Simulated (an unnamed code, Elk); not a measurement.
Where the states of Ti lie

Space group Fm-3m (No. 225). a = 4.060 Å, b = 4.060 Å, c = 4.060 Å, α = 90.00°, β = 90.00°, γ = 90.00°
```csv
atom,site,symmetry,x,y,z
Ti,4a,m-3m,0.0000,0.0000,0.0000
```

The runs use the primitive cell with vectors (0.000, 2.030, 2.030), (2.030, 0.000, 2.030), (2.030, 2.030, 0.000) Å, to which the k mesh refers.

It takes space group Fm-3m (No. 225, cubic). Conventional cell: a = 4.060 Å, b = 4.060 Å, c = 4.060 Å, α = 90.00°, β = 90.00°, γ = 90.00°. Ti (site symmetry m-3m) is surrounded by 12 Ti at 2.87 Å.

The cell is COD entry 1534878, as deposited and not checked against the literature; nothing was relaxed.

Level of theory: DFT, PBE, all-electron APW+lo, Dirac cores, scalar-relativistic bands (Elk 11.2.3 with local patches).

Numerical set-up: a Γ-centred 12×12×12 k mesh, Fermi–Dirac smearing of 0.0272 eV, R·Kmax = 8 on the mean sphere radius, lmax = 10, no spin polarisation; the unnamed code's LAPW agrees with Elk's plain run of this crystal in finding no gap (where the two part, Elk's levels and gaps are left out).

States per eV and cell, averaged over 0.4 eV, from -6.3 to 6.6 eV, with energies (bin centres) from the Fermi level; empty bins are left out. The partial columns, the largest 4 alone, are parts inside the muffin-tin spheres by angular momentum, or the part between the spheres (interstitial), summed over atoms of an element.

```tsv
E (eV)	total	Ti d	interstitial	Ti p	Ti s
-6.2	0.01	0.00	0.00	0.00	0.00
-5.8	0.04	0.00	0.02	0.00	0.02
-5.4	0.07	0.00	0.04	0.00	0.03
-5.0	0.10	0.00	0.06	0.00	0.04
-4.7	0.13	0.00	0.08	0.01	0.04
-4.3	0.16	0.01	0.09	0.01	0.05
-3.9	0.20	0.01	0.12	0.02	0.06
-3.5	0.26	0.03	0.15	0.02	0.07
-3.1	0.36	0.06	0.19	0.03	0.08
-2.7	0.69	0.22	0.32	0.05	0.10
-2.3	1.00	0.40	0.43	0.06	0.11
-2.0	1.10	0.52	0.44	0.06	0.08
-1.6	1.27	0.72	0.44	0.06	0.04
-1.2	1.27	0.80	0.39	0.06	0.01
-0.8	1.42	0.88	0.43	0.09	0.01
-0.4	1.34	0.82	0.41	0.10	0.00
0.0	1.67	1.04	0.48	0.13	0.01
0.4	1.77	1.17	0.45	0.12	0.02
0.7	1.60	1.15	0.35	0.08	0.02
1.1	1.66	1.32	0.28	0.05	0.01
1.5	1.41	1.15	0.21	0.03	0.00
1.9	1.41	1.18	0.19	0.03	0.00
2.3	1.64	1.41	0.19	0.03	0.01
2.7	1.41	1.26	0.13	0.02	0.00
3.1	1.49	1.37	0.10	0.01	0.00
3.4	2.18	2.05	0.11	0.01	0.00
3.8	1.85	1.73	0.09	0.02	0.01
4.2	0.67	0.57	0.06	0.03	0.01
4.6	0.52	0.40	0.07	0.04	0.01
5.0	0.47	0.34	0.08	0.04	0.01
5.4	0.43	0.29	0.08	0.05	0.01
5.8	0.39	0.24	0.09	0.05	0.01
6.1	0.35	0.20	0.08	0.05	0.01
6.5	0.31	0.16	0.08	0.05	0.01
```

(1) Which of the resolved shells contributes most within 0.3 eV of the Fermi level?

(2) Where is the centre of the filled Ti d states between -15 eV and the top of the filled states?

Results:

(1) Ti d, with 63 % of all states there; Ti p follows with 8 %.

(2) -1.23 eV from the Fermi level.

Wall times: unnamed code, 8.2 s on one thread (processor not recorded). The unnamed code was a development build.
